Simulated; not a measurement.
A relaxation of cell and atoms of a 2-atom cell of SbAs started from a crystallographic database with a PAW code, at the level LDA. It starts from the PBE minimum.

```yaml
crystal:
  lattice:
    - [2.0636381484, 1.1914420405, 3.3891144345]
    - [-2.0636381484, 1.1914420405, 3.3891144345]
    - [0.0, -2.382884081, 3.3891144345]
  atoms:
    - { symbol: Sb, position: [0.5, 0.5, 0.5] }
    - { symbol: As, position: [0.0, 0.0, 0.0] }
kpoints:
  mp_grid: { grid: [8, 8, 8] }
hamiltonian:
  xc: lda
scf:
  occupations: { method: fermi_dirac, width: 0.02 }
relax:
  f_tol: 0.005
  cell: {}
```

The output follows, shortened, with numbered blanks.
```
Functional definition: SPW92
Crystal: 2 atoms, lattice volume = 49.997 Å³
[1]
[2]
Symmetry: 12 space group operations
Space group: R-3m (ITA 166)
k-points: 65 of 512
preconditioner: auto → Kerker (q_TF=auto, 2.506 Å⁻¹)  [metal: Δε(μ)=0.024 eV  σ=0.020 eV  ℏωp=16.6 eV]
relax step 1: F+E_penalty+E_count = -11109.38946328 eV  P = -4.406 GPa  Ω = 49.997 Å³
--- Relaxed structure (5 steps of the walk, 5 accepted, 1 SCFs on fresh bases) ---
[3]
```

Problem. Give the withheld lines. They hold the relaxed structure, the band count, cutoff and plane waves at Γ.

Solution.
```
[1]
Basis set: ecut = 420 eV, 947 PW (Γ)
[2]
Bands: 19, of which v1, the nominal top of the filled ones, is band 15 counted from 1 (14 counted from 0)
[3]
  F+E_penalty+E_count = -11109.43372632 eV
  cell:  # Å, volume = 46.9480 Å³
    - [2.018034, 1.165113, 3.327896]
    - [-2.018034, 1.165113, 3.327896]
    - [0.000000, -2.330225, 3.327896]
  atoms:
    - { symbol: Sb, position: [0.500000, 0.500000, 0.500000] }
    - { symbol: As, position: [0.000000, 0.000000, 0.000000] }
```
The trailing digits, and the zero of the energies, depend on the potentials and thresholds.

Run as `dft run input.yaml --threads 2 --pin off --max-ram 2211MiB --backend cpu --events-out ev --progress --plain --runs-dir out`.

No spin polarisation and no zero-point or thermal motion.

Wall times with 2 atoms in the input: PBE band structure, 2.4 s; LDA relaxation, 7.4 s; PBE relaxation, 8.5 s. They ran on 2 threads (processor not recorded). The times give a sense of scale, and aren't a controlled comparison. The program was a development build.
